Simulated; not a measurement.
MoS2: from supercell energies to defect levels (O on the S site)

These are results of DFT PBE, scalar-relativistic, plane waves, PAW, not measurements. (420 eV cutoff, 2×2×2 k-mesh, shifted by half a step, Gaussian smearing of 0.01 eV, collinear spin in charge +1, -1 alone)

Host crystal, relaxed:

```xyz
3
Lattice="1.5926 0.9195 7.4383 -1.5926 0.9195 7.4383 0.0000 -1.8390 7.4383" Properties=species:S:1:pos:R:3 pbc="T T T"
Mo    0.0000    0.0000   22.3100
S     0.0000    0.0000    8.9959
S     0.0000    0.0000    5.8709
```

The O on the S site was set at (0.403, 0.403, 0.403) of the host cell, in a supercell of 39 sites (850 Å³), relaxed at fixed cell in each charge q, from a start with the atoms near it displaced at random. In charges +1, 0, -1 some atom moved by up to 0.5 Å, so the relaxed defect can differ in kind from the start: near the site, 3 Mo at 2.41 Å became 3 Mo at 2.06 Å, 1 S at 2.73 Å (charge +1); 3 Mo at 2.07 Å, 1 S at 2.74 Å (charge 0); 3 Mo at 2.07 Å, 1 S at 2.73 Å (charge -1). The host's Kohn–Sham gap is 1.45 eV and its static dielectric constant 9.7 (mean). For each charge: the supercell's free energy over the neutral one with q electrons exchanged at the valence band top, F(q) − F(0) + qE_v; the image-charge term; and the term that aligns the potential far from the defect with the host's.

```json
{"q": "+1", "F(q) − F(0) + qE_v (eV)": "0.300", "image charge (eV)": "0.257", "alignment (eV)": "-0.263"}
{"q": "0", "F(q) − F(0) + qE_v (eV)": "0.000", "image charge (eV)": "0.000", "alignment (eV)": "0.000"}
{"q": "-1", "F(q) − F(0) + qE_v (eV)": "1.477", "image charge (eV)": "0.257", "alignment (eV)": "0.022"}
```

Add the terms and find the levels between neighbouring charges, ε(q/q′) = [A(q′) − A(q)]/(q − q′), with and without the two corrections.

A(q): 0.293 eV for +1, 0.000 eV for 0, 1.756 eV for -1.
```csv
level,corrected (eV over E_v),uncorrected (eV)
(+1/0),-0.29,-0.30
(0/-1),1.76,1.48
```

As a check, a point charge in a simple cubic cell of this volume has q²αe²/(2εL) = 0.223 q² eV (e² = 14.40 eV Å, α = 2.837, L = 9.47 Å); the shape of the real cell and the anisotropy of ε can change it somewhat. The term grows as q², so it pushes donor levels down and acceptor levels up. The program doubts the alignment for q = +1, -1, so levels beside it are uncertain by about that term.

Which of these charges is lowest with the Fermi level at the valence band top, at mid-gap and at the conduction band bottom?

The line A(q) + qE_F that lies lowest gives the charge: 0 at E_F = 0.00 eV, 0 at E_F = 0.73 eV, 0 at E_F = 1.45 eV. (+1/0) and (0/-1) fall outside this Kohn–Sham gap, so the change of charge isn't reached within it; the real gap is usually wider and may hold a localised level, while a level that comes from a carrier in the host's bands only marks the band edge and moves with it. In charge +1, -1 the cell has partly filled levels, from a carrier spread over the host's bands, a defect level that the small cell broadens into a band, or a degenerate defect level, so the levels beside it are doubtful. In charge +1 the extra carrier may sit in the host's bands, sampled away from their edge; a term of -0.29 eV would put the level beside it at that edge (it also undoes corrections that don't apply to a spread carrier) and isn't included above. In charge -1 the extra carrier may sit in the host's bands, sampled away from their edge; a term of -0.30 eV would put the level beside it at that edge (it also undoes corrections that don't apply to a spread carrier) and isn't included above. Charges beyond those computed could lie lower near the band edges.

The neutral defect forms at -1.22 eV with atoms taken from and returned to the elements. What are the formation energies at those three Fermi levels, and what share of sites would hold the defect at 1200 K with E_F at mid-gap, if the host still stood at that temperature?

E_f = E_f(0) + A(q) + qE_F = -1.22, -1.22, -1.22 eV. With E_f this low the dilute formula fails: it would go in as a solid solution, not as isolated defects, or these chemical potentials lie outside the host's range of stability. Both elements stand at their elemental potentials, a limit that the host or competing compounds often put out of reach. The small cell and the narrow Kohn–Sham gap leave errors of tenths of an eV or more.

Time and hardware: 7 of the runs behind this took 3.3 s to 10 min of wall time each (median 65 s), on 1 to 10 threads of various AMD EPYC, Arm Neoverse and Intel Xeon processors (where recorded). Among them: PBE single point, 65 s on 4 threads; PBE relaxation (3 runs), 4.3 to 10 min each on 4 threads. Launch command of the longest: `dft run input.yaml --threads 4 --pin off --max-ram 10240MiB --backend cpu --events-out ev --progress --plain --runs-dir out`. Each time covers all that its run computed. Some machines were shared, so the times are rough. The program was a development build.
